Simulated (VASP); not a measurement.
# ZrSe3 (P2_1/m) in VASP: band structure with PBEsol

Aim: the band structure of ZrSe3 with PBEsol.

All numbers are computed with VASP 6.6.1; they aren't measurements. Logs are shortened: lines on timing, memory, paths and dates and some standing lists are left out, and cuts for length are marked.

**1. The structure**

The structure is monoclinic, space group P2_1/m (No. 11). The conventional cell has a = 5.411 Å, b = 3.749 Å, c = 9.444 Å, α = 90.00°, β = 97.48°, γ = 90.00°. Zr (site symmetry m) is surrounded by 8 Se at 2.72 to 2.87 Å. Se (site symmetry m) is surrounded by 4 Zr at 2.72 to 2.87 Å. Se (site symmetry m) is surrounded by 1 Se at 2.34 Å. Se (site symmetry m) is surrounded by 1 Se at 2.34 Å.

**2. Band structure, PBEsol**

The input, INCAR:

```
ALGO = Normal
EDIFF = 1E-6
ENCUT = 520
GGA = PS
ISIF = 2
ISMEAR = 0
LASPH = True
LCHARG = False
LMAXMIX = 4
LREAL = False
LWAVE = False
NBANDS = 40
NELM = 100
PREC = Accurate
SIGMA = 0.02
```

The input, KPOINTS:

```
k-points
0
Gamma
  6 8 4
```

The input, POSCAR:

```
ZrSe3
1.0
    5.4109000000      0.0000000000      0.0000000000
    0.0000000000      3.7488000000      0.0000000000
   -1.2294209100      0.0000000000      9.3636349900
Zr Se
2 6
Direct
    0.2850000000      0.2500000000      0.6560000000
    0.7150000000      0.7500000000      0.3440000000
    0.7620000000      0.2500000000      0.5540000000
    0.2380000000      0.7500000000      0.4460000000
    0.4560000000      0.2500000000      0.1740000000
    0.5440000000      0.7500000000      0.8260000000
    0.8880000000      0.2500000000      0.1690000000
    0.1120000000      0.7500000000      0.8310000000
```

The input, KPOINTS_OPT:

```
path GYHCEM1AXH1,MDZ,YD
20
line-mode
reciprocal
 0.0000000000  0.0000000000  0.0000000000  G
 0.0000000000  0.0000000000  0.5000000000  Y

 0.0000000000  0.0000000000  0.5000000000  Y
-0.4706835366  0.0000000000  0.6069449042  H

-0.4706835366  0.0000000000  0.6069449042  H
-0.5000000000  0.0000000000  0.5000000000  C

-0.5000000000  0.0000000000  0.5000000000  C
-0.5000000000  0.5000000000  0.5000000000  E

-0.5000000000  0.5000000000  0.5000000000  E
-0.5293164634  0.5000000000  0.3930550958  M1

-0.5293164634  0.5000000000  0.3930550958  M1
-0.5000000000  0.5000000000  0.0000000000  A

-0.5000000000  0.5000000000  0.0000000000  A
-0.5000000000  0.0000000000  0.0000000000  X

-0.5000000000  0.0000000000  0.0000000000  X
-0.5293164634  0.0000000000  0.3930550958  H1

-0.4706835366  0.5000000000  0.6069449042  M
 0.0000000000  0.5000000000  0.5000000000  D

 0.0000000000  0.5000000000  0.5000000000  D
 0.0000000000  0.5000000000  0.0000000000  Z

 0.0000000000  0.0000000000  0.5000000000  Y
 0.0000000000  0.5000000000  0.5000000000  D
```

Potentials or basis: VASP PAW PBE potentials, release 64 (Zr_sv, Se).

Run with:

```
$ cat potpaw_PBE.64/Zr_sv/POTCAR potpaw_PBE.64/Se/POTCAR > POTCAR
$ mpirun -np 1 vasp_std > vasp.out
```

OUTCAR:

```text
EDIFF = 1E-6
   ENCUT = 520
   GGA = PS
   ISIF = 2
   ISMEAR = 0
   LASPH = True
   LREAL = False
   NELM = 100
   PREC = Accurate

 ion  position               nearest neighbor table
   1  0.285  0.250  0.656-   4 2.72   4 2.72   6 2.73   6 2.73   8 2.74   8 2.74   3 2.87   3 2.87

   2  0.715  0.750  0.344-   3 2.72   3 2.72   5 2.73   5 2.73   7 2.74   7 2.74   4 2.87   4 2.87

   3  0.762  0.250  0.554-   2 2.72   2 2.72   1 2.87   1 2.87
   4  0.238  0.750  0.446-   1 2.72   1 2.72   2 2.87   2 2.87
   5  0.456  0.250  0.174-   7 2.34   2 2.73   2 2.73
   6  0.544  0.750  0.826-   8 2.34   1 2.73   1 2.73
   7  0.888  0.250  0.169-   5 2.34   2 2.74   2 2.74
   8  0.112  0.750  0.831-   6 2.34   1 2.74   1 2.74

  LATTYP: Found a simple monoclinic cell.
 ALAT       =     5.4109000000
 B/A-ratio  =     0.6928237447
 C/A-ratio  =     1.7453658356
 COS(beta)  =    -0.1301801048

  Lattice vectors:

 A1 = (   5.4109000000,   0.0000000000,   0.0000000000)
 A2 = (   0.0000000000,   3.7488000000,   0.0000000000)
 A3 = (  -1.2294209100,   0.0000000000,   9.3636349900)

Analysis of symmetry for initial positions (statically):
=====================================================================
 Subroutine PRICEL returns:
 Original cell was already a primitive cell.

 Routine SETGRP: Setting up the symmetry group for a
 simple monoclinic supercell.

 Subroutine GETGRP returns: Found  4 space group operations
 (whereof  2 operations were pure point group operations)
 out of a pool of  4 trial point group operations.

The static configuration has the point symmetry S_2 .
 The point group associated with its full space group is C_2h.

Analysis of symmetry for dynamics (positions and initial velocities):
=====================================================================
 Subroutine PRICEL returns:
 Original cell was already a primitive cell.

 Routine SETGRP: Setting up the symmetry group for a
 simple monoclinic supercell.

 Subroutine GETGRP returns: Found  4 space group operations
 (whereof  2 operations were pure point group operations)
 out of a pool of  4 trial point group operations.

The dynamic configuration has the point symmetry S_2 .
 The point group associated with its full space group is C_2h.

 Subroutine INISYM returns: Found  4 space group operations
 (whereof  2 operations are pure point group operations),
 and found     1 'primitive' translations

----------------------------------------------------------------------------------------

                                     Primitive cell

  volume of cell :     189.9355

  direct lattice vectors                    reciprocal lattice vectors
     5.410900000  0.000000000  0.000000000     0.184812138  0.000000000  0.024265353
     0.000000000  3.748800000  0.000000000     0.000000000  0.266752027  0.000000000
    -1.229420910  0.000000000  9.363634990     0.000000000  0.000000000  0.106796132

  length of vectors
     5.410900000  3.748800000  9.444000000     0.186398320  0.266752027  0.106796132

  position of ions in fractional coordinates (direct lattice)
     0.285000000  0.250000000  0.656000000
     0.715000000  0.750000000  0.344000000
     0.762000000  0.250000000  0.554000000
     0.238000000  0.750000000  0.446000000
     0.456000000  0.250000000  0.174000000
     0.544000000  0.750000000  0.826000000
     0.888000000  0.250000000  0.169000000
     0.112000000  0.750000000  0.831000000

  ion indices of the primitive-cell ions
   primitive index   ion index
                 1           1
                 2           2
                 3           3
                 4           4
                 5           5
                 6           6
                 7           7
                 8           8

----------------------------------------------------------------------------------------

 KPOINTS: k-points

Automatic generation of k-mesh.
 Grid dimensions read from file:
 generate k-points for:    6    8    4

 Generating k-lattice:

  Cartesian coordinates                     Fractional coordinates (reciprocal lattice)
     0.030802023  0.000000000  0.004044225     0.166666667  0.000000000 -0.000000000
     0.000000000  0.033344003  0.000000000     0.000000000  0.125000000  0.000000000
     0.000000000  0.000000000  0.026699033     0.000000000  0.000000000  0.250000000

  Length of vectors
     0.031066387  0.033344003  0.026699033

  Shift w.r.t. Gamma in fractional coordinates (k-lattice)
     0.000000000  0.000000000  0.000000000

 Subroutine IBZKPT returns following result:
 ===========================================

 Found     70 irreducible k-points:

 Following reciprocal coordinates:
            Coordinates               Weight
  0.000000  0.000000  0.000000      1.000000
  0.166667  0.000000  0.000000      2.000000
  0.333333  0.000000  0.000000      2.000000
  0.500000  0.000000  0.000000      1.000000
  0.000000  0.125000  0.000000      2.000000
  0.166667  0.125000  0.000000      4.000000
[... 16 lines left out ...]
  0.333333  0.000000  0.250000      2.000000
  0.500000  0.000000  0.250000      2.000000
 [... further k-points ...]
   k-points           NKPTS =     70   k-points in BZ     NKDIM =     70   number of bands    NBANDS=     40
   number of dos      NEDOS =    301   number of ions     NIONS =      8
   total plane-waves  NPLWV =  78400
   dimension x,y,z NGX =    40 NGY =   28 NGZ =   70
   dimension x,y,z NGXF=    80 NGYF=   56 NGZF=  140
   ions per type =               2   6
   NGX,Y,Z   is equivalent  to a cutoff of  12.29, 12.42, 12.32 a.u.
   NGXF,Y,Z  is equivalent  to a cutoff of  24.58, 24.83, 24.64 a.u.
 SYSTEM =  unknown system
   PREC   = accura    normal or accurate (medium, high low for compatibility)
   ISTART =      0    job   : 0-new  1-cont  2-samecut
   ICHARG =      2    charge: 1-file 2-atom 10-const
   ISPIN  =      1    spin polarized calculation?
   LNONCOLLINEAR =      F non collinear calculations
   LSORBIT =      F    spin-orbit coupling
   LASPH  =      T    aspherical Exc in radial PAW
   ENCUT  =  520.0 eV  38.22 Ry    6.18 a.u.  10.06  6.97 17.56*2*pi/ulx,y,z
   NELM   =    100;   NELMIN=  2; NELMDL= -5     # of ELM steps
   EDIFF  = 0.1E-05   stopping-criterion for ELM
   LREAL  =      F    real-space projection
   EDIFFG = 0.1E-04   stopping-criterion for IOM
   NSW    =      0    number of steps for IOM
   IBRION =     -1    ionic relax: 0-MD 1-quasi-New 2-CG
   NFREE  =      0    steps in history (QN), initial steepest desc. (CG)
   ISIF   =      2    stress and relaxation
   ISYM   =      2    0-nonsym 1-usesym 2-fastsym
   POTIM  = 0.5000    time-step for ionic-motion
   TEBEG  =    0.0;   TEEND  =   0.0 temperature during run
   PSTRESS=    0.0 pullay stress
   NELECT =      60.0000    total number of electrons
   NUPDOWN=      -1.0000    fix difference up-down
   EMIN   =  10.00;   EMAX   =-10.00  energy-range for DOS
   EFERMI =   0.00;   METHOD = LEGACY
   ISMEAR =     0;   SIGMA  =   0.02  broadening in eV -4-tet -1-fermi 0-gaus
   EFERMI_NEDOS =   21; number of points for ismear=-14 and -15
   IALGO  =     38    algorithm
   IMIX   =      4    mixing-type and parameters
     AMIX     =   0.40;   BMIX     =  1.00
     AMIX_MAG =   1.60;   BMIX_MAG =  1.00
  volume/ion in A,a.u.               =      23.74       160.22
  Fermi-wavevector in a.u.,A,eV,Ry     =   1.114953  2.106955 16.913672  1.243120
  Thomas-Fermi vector in A             =   2.251553
   LORBIT       =      0    0 simple, 1 ext, 2 COOP (PROOUT), +10 PAW based schemes
   GGA     = PS    functional components
   LHFCALC =     F    Hartree Fock is set to
   AEXX    =    0.0000 exact exchange contribution
   IVDW    =     0    specifies the selected vdW correction
   LEPSILON=     F    determine dielectric tensor
   LRPA    =     F    only Hartree local field effects (RPA)
 non-spin polarized calculation
 Gauss-broadening in eV      SIGMA  =   0.02
  energy-cutoff  :      520.00
  volume of cell :      189.94
 maximum number of plane-waves:      5160
   NGX = 21   NGY = 13   NGZ = 35

 number of electron      59.9999997 magnetization

 Free energy of the ion-electron system (eV)
  ---------------------------------------------------
  ext. energy  EPLUGINS =         0.00000000
  ---------------------------------------------------
  free energy    TOTEN  =       -49.95920839 eV

  energy without entropy =      -49.95920839  energy(sigma->0) =      -49.95920839

 E-fermi :   4.7704     XC(G=0):  -9.9439

 val. band max:        4.6451014104   @ k =   0.0000   0.0000   0.0000
 cond. band min:       4.9645512112   @ k =   0.5000   0.1250   0.0000
 fundamental gap:      0.3194498008
 Fermi energy:         4.7703931071

 k-point     1 :       0.0000    0.0000    0.0000
  band No.  band energies     occupation
      1     -44.3071      2.00000
      2     -44.3054      2.00000
      3     -22.4767      2.00000
      4     -22.4481      2.00000
      5     -22.3679      2.00000
      6     -22.3614      2.00000
[... 32 lines left out ...]
     39       8.2156      0.00000
     40       8.8999      0.00000

 k-point     2 :       0.1667    0.0000    0.0000
  band No.  band energies     occupation
      1     -44.3070      2.00000
      2     -44.3055      2.00000
      3     -22.4751      2.00000
      4     -22.4503      2.00000
      5     -22.3674      2.00000
      6     -22.3618      2.00000
[... 32 lines left out ...]
     39       8.3346      0.00000
     40       8.7602      0.00000

 k-point     3 :       0.3333    0.0000    0.0000
  band No.  band energies     occupation
      1     -44.3067      2.00000
      2     -44.3058      2.00000
      3     -22.4705      2.00000
      4     -22.4562      2.00000
      5     -22.3661      2.00000
      6     -22.3629      2.00000
[... 853 lines left out ...]
  band No.  band energies     occupation
      1     -44.3067      2.00000
      2     -44.3058      2.00000
      3     -22.4704      2.00000
      4     -22.4563      2.00000
      5     -22.3661      2.00000
      6     -22.3629      2.00000
[... 32 lines left out ...]
     39       8.4595      0.00000
     40       8.6910      0.00000

 k-point    24 :       0.5000    0.0000    0.2500
  band No.  band energies     occupation
      1     -44.3062      2.00000
      2     -44.3062      2.00000
      3     -22.4646      2.00000
      4     -22.4628      2.00000
      5     -22.3645      2.00000
      6     -22.3645      2.00000
[... 32 lines left out ...]
     39       8.5066      0.00000
     40       8.5992      0.00000

 [... further k-points ...]

------------------------ aborting loop because EDIFF is reached ----------------------------------------

  FORCE on cell =-STRESS in cart. coord.  units (eV):
  Direction    XX          YY          ZZ          XY          YZ          ZX
  --------------------------------------------------------------------------------------
  -------------------------------------------------------------------------------------
  Total       -0.0025445     -0.8901844      0.0879476      0.0000000      0.0000000     -0.0349041
  in kB       -0.0214637     -7.5090384      0.7418706      0.0000000      0.0000000     -0.2944287
  external PRESSURE =      -2.2628772 kB  Pullay stress =       0.0000000 kB

 VOLUME and BASIS-vectors are now :
 -----------------------------------------------------------------------------
  energy-cutoff  :      520.00
  volume of cell :      189.94
      direct lattice vectors                 reciprocal lattice vectors
     5.410900000  0.000000000  0.000000000     0.184812138  0.000000000  0.024265353
     0.000000000  3.748800000  0.000000000     0.000000000  0.266752027  0.000000000
    -1.229420910  0.000000000  9.363634990     0.000000000  0.000000000  0.106796132

 POSITION                                       TOTAL-FORCE (eV/Angst)
 -----------------------------------------------------------------------------------
      0.73561      0.93720      6.14254         0.006549      0.000000      0.079861
      3.44587      2.81160      3.22109        -0.006549     -0.000000     -0.079861
      3.44201      0.93720      5.18745         0.026914     -0.000000      0.164733
      0.73947      2.81160      4.17618        -0.026914     -0.000000     -0.164733
      2.25345      0.93720      1.62927        -0.311122     -0.000000      0.050670
      1.92803      2.81160      7.73436         0.311122     -0.000000     -0.050670
      4.59711      0.93720      1.58245         0.322404     -0.000000      0.038490
     -0.41563      2.81160      7.78118        -0.322404      0.000000     -0.038490
 -----------------------------------------------------------------------------------
    total drift:                                0.000000      0.000000     -0.000000

  FREE ENERGIE OF THE ION-ELECTRON SYSTEM (eV)
  ---------------------------------------------------
  free  energy   TOTEN  =       -49.9592083881 eV

  energy  without entropy=      -49.9592083881  energy(sigma->0) =      -49.95920839
```

Run time: 14 min. Hardware: 1 thread of Intel Xeon Platinum 8488C (Sapphire Rapids), shared host; peak memory 0.76 GiB.

Results:

```yaml
Free_energy: -49.9592 eV
Pressure: -0.2 GPa
Largest_force: 0.325 eV/Å
Band_gap_on_the_k_mesh: 0.32 eV, indirect (least direct gap 0.60 eV)
Band_gap_along_the_path: 0.32 eV, indirect (least direct gap 0.60 eV)
```

Forces on the atoms (eV/Å):
```
Zr   0.007  0.000  0.080
Zr  -0.007  0.000 -0.080
Se   0.027  0.000  0.165
Se  -0.027  0.000 -0.165
Se  -0.311  0.000  0.051
Se   0.311  0.000 -0.051
Se   0.322  0.000  0.038
Se  -0.322  0.000 -0.038
```

Stress tensor (GPa, compression positive):
```
 0.00  0.00 -0.03
 0.00 -0.75  0.00
-0.03  0.00  0.07
```

Levels at the corners of the path, in eV from the valence-band top:
| point | band 26 | band 27 | band 28 | band 29 | band 30 | band 31 | band 32 | band 33 | band 34 | band 35 |
| --- | --- | --- | --- | --- | --- | --- | --- | --- | --- | --- |
| Γ | -0.70 | -0.69 | -0.58 | -0.11 | 0.00 | 0.66 | 1.05 | 2.67 | 2.88 | 3.06 |
| Y | -0.74 | -0.69 | -0.59 | -0.14 | -0.09 | 0.51 | 1.21 | 2.68 | 2.85 | 3.08 |
| Y | -0.74 | -0.69 | -0.59 | -0.14 | -0.09 | 0.51 | 1.21 | 2.68 | 2.85 | 3.08 |
| H | -1.61 | -1.48 | -0.78 | -0.43 | -0.41 | 0.36 | 0.60 | 1.18 | 1.27 | 2.09 |
| H | -1.61 | -1.48 | -0.78 | -0.43 | -0.41 | 0.36 | 0.60 | 1.18 | 1.27 | 2.09 |
| C | -1.61 | -1.47 | -0.89 | -0.45 | -0.42 | 0.35 | 0.57 | 1.17 | 1.27 | 2.13 |
| C | -1.61 | -1.47 | -0.89 | -0.45 | -0.42 | 0.35 | 0.57 | 1.17 | 1.27 | 2.13 |
| E | -2.10 | -1.67 | -1.67 | -1.42 | -1.42 | 0.58 | 0.58 | 2.54 | 2.54 | 2.82 |
| E | -2.10 | -1.67 | -1.67 | -1.42 | -1.42 | 0.58 | 0.58 | 2.54 | 2.54 | 2.82 |
| M1 | -2.07 | -1.67 | -1.67 | -1.41 | -1.41 | 0.62 | 0.62 | 2.51 | 2.51 | 2.82 |
| M1 | -2.07 | -1.67 | -1.67 | -1.41 | -1.41 | 0.62 | 0.62 | 2.51 | 2.51 | 2.82 |
| A | -1.95 | -1.82 | -1.82 | -1.32 | -1.32 | 0.57 | 0.57 | 2.45 | 2.45 | 2.83 |
| A | -1.95 | -1.82 | -1.82 | -1.32 | -1.32 | 0.57 | 0.57 | 2.45 | 2.45 | 2.83 |
| X | -1.68 | -0.97 | -0.55 | -0.37 | -0.30 | 0.33 | 0.67 | 1.15 | 1.23 | 2.09 |
| X | -1.68 | -0.97 | -0.55 | -0.37 | -0.30 | 0.33 | 0.67 | 1.15 | 1.23 | 2.09 |
| H1 | -1.61 | -1.48 | -0.78 | -0.43 | -0.41 | 0.36 | 0.60 | 1.18 | 1.27 | 2.09 |
| M | -2.07 | -1.67 | -1.67 | -1.41 | -1.41 | 0.62 | 0.62 | 2.51 | 2.51 | 2.82 |
| D | -2.25 | -1.91 | -1.91 | -1.14 | -1.14 | 2.44 | 2.44 | 2.83 | 2.83 | 3.35 |
| D | -2.25 | -1.91 | -1.91 | -1.14 | -1.14 | 2.44 | 2.44 | 2.83 | 2.83 | 3.35 |
| Z | -2.26 | -1.70 | -1.70 | -1.15 | -1.15 | 2.42 | 2.42 | 2.83 | 2.83 | 3.38 |
| Y | -0.74 | -0.69 | -0.59 | -0.14 | -0.09 | 0.51 | 1.21 | 2.68 | 2.85 | 3.08 |
| D | -2.25 | -1.91 | -1.91 | -1.14 | -1.14 | 2.44 | 2.44 | 2.83 | 2.83 | 3.35 |

Caveat: the PAW data sets were made with another functional, which shifts forces and pressure a little; this functional lacks dispersion, which binds the layers, so the pressure and a relaxed spacing across them are unreliable.
